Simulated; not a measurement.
# SiC (Moissanite): further runs on the relaxed cell

One table from this session's results is given with a row withheld; the runs are named, their logs left out.

Program: an electronic-structure code. Level of theory: DFT PBE, scalar-relativistic, plane waves, PAW. These are calculated values, not measurements.

### Starting point

Symmetry: P6_3mc, No. 186, hexagonal system. The conventional cell has a = 3.092 Å, b = 3.092 Å, c = 5.074 Å, α = 90.00°, β = 90.00°, γ = 120.00°. Si (site symmetry 3m) has 4 C at 1.89 to 1.91 Å as nearest neighbours. C (site symmetry 3m) is surrounded by 4 Si at 1.89 to 1.91 Å.

Coordinates:

```cif
data_structure
_symmetry_space_group_name_H-M 'P6_3mc'
_symmetry_Int_Tables_number 186
_cell_length_a 3.0920
_cell_length_b 3.0920
_cell_length_c 5.0738
_cell_angle_alpha 90.000
_cell_angle_beta 90.000
_cell_angle_gamma 120.000
_cell_volume 42.01
loop_
_atom_site_label
_atom_site_type_symbol
_atom_site_symmetry_multiplicity
_atom_site_Wyckoff_symbol
_atom_site_fract_x
_atom_site_fract_y
_atom_site_fract_z
_atom_site_occupancy
Si1 Si 2 b 0.33333 0.66667 0.00456 1
C1 C 2 b 0.33333 0.66667 0.38044 1
```

It is the result of an earlier relaxation at this level (volume 10.50 Å³/atom; gap on the mesh: 2.31 eV).

The first run:

Input file input.yaml:

```yaml
crystal:
  lattice:
    - [3.0919867177, 0.0, 0.0]
    - [-1.5459933588, 2.6777390457, 0.0]
    - [0.0, 0.0, 5.0737648095]
  atoms:
    - { symbol: Si, position: [0.3333333333, 0.6666666667, 0.0045636685] }
    - { symbol: Si, position: [0.6666666667, 0.3333333333, 0.5045636685] }
    - { symbol: C, position: [0.3333333333, 0.6666666667, 0.3804363315] }
    - { symbol: C, position: [0.6666666667, 0.3333333333, 0.8804363315] }
basis:
  ecutwfc: 420
kpoints:
  mp_grid: { grid: [12, 12, 6] }
  band_path:
    path:
      - [[0.0, 0.0, 0.0], [0.5, 0.0, 0.0], [0.33333333, 0.33333333, 0.0], [0.0, 0.0, 0.0], [0.0, 0.0, 0.5], [0.5, 0.0, 0.5], [0.33333333, 0.33333333, 0.5], [0.0, 0.0, 0.5]]
      - [[0.5, 0.0, 0.5], [0.5, 0.0, 0.0]]
      - [[0.33333333, 0.33333333, 0.5], [0.33333333, 0.33333333, 0.0]]
    npoints: 14
hamiltonian:
  xc: pbe
scf:
  occupations: { method: gaussian, width: 0.02 }
  n_extra_bands: 10
output:
  forces: true
  stress: true
  eigenvalues: true
  populations: true
  dos: { projected: true, de: 0.02, nscf_kmesh: { grid: [18, 18, 9] } }
  bader: true
  write_density: true
  write_potential: true
  elf: true
  volumetric_format: npy
```

Started as:

```
$ dft run input.yaml --threads 2 --pin off --max-ram 5120MiB --backend cpu --events-out ev --progress --plain --runs-dir out
```

Steps of the session up to this table: Static run: bands, density of states and charges; The cell under PBEsol; The cell under LDA; Relaxing with PBE+D3(BJ).

One table of the session follows, with a row left open; its other results are not shown here.

It belongs to the step «Relaxed cells side by side». 

| functional | a (Å) | b (Å) | c (Å) | volume (Å³/atom) | gap on the mesh (eV) |
| --- | --- | --- | --- | --- | --- |
| PBE | 3.092 | 3.092 | 5.074 | 10.50 | 2.31 |
| PBEsol | ? | ? | ? | ? | ? |
| LDA | 3.056 | 3.056 | 5.016 | 10.14 | 2.13 |
| PBE+D3(BJ) | 3.070 | 3.070 | 5.038 | 10.28 | 2.27 |

**Question.** Estimate the row for PBEsol.

The run gave: a (Å): 3.076; b (Å): 3.076; c (Å): 5.048; volume (Å³/atom): 10.34; gap on the mesh (eV): 2.12. In the column «a (Å)» it lies between PBE+D3(BJ) (3.070) and PBE (3.092).

Wall times with 4 atoms in the input, where recorded: LDA cell relaxation, 9.6 s; PBEsol cell relaxation, 9.8 s; PBE+D3(BJ) cell relaxation, 9.9 s. They ran on 2 threads of Intel Xeon Platinum 8375C (Ice Lake). Each time covers all that its run computed. The hosts were shared with other jobs. The program was a development build.
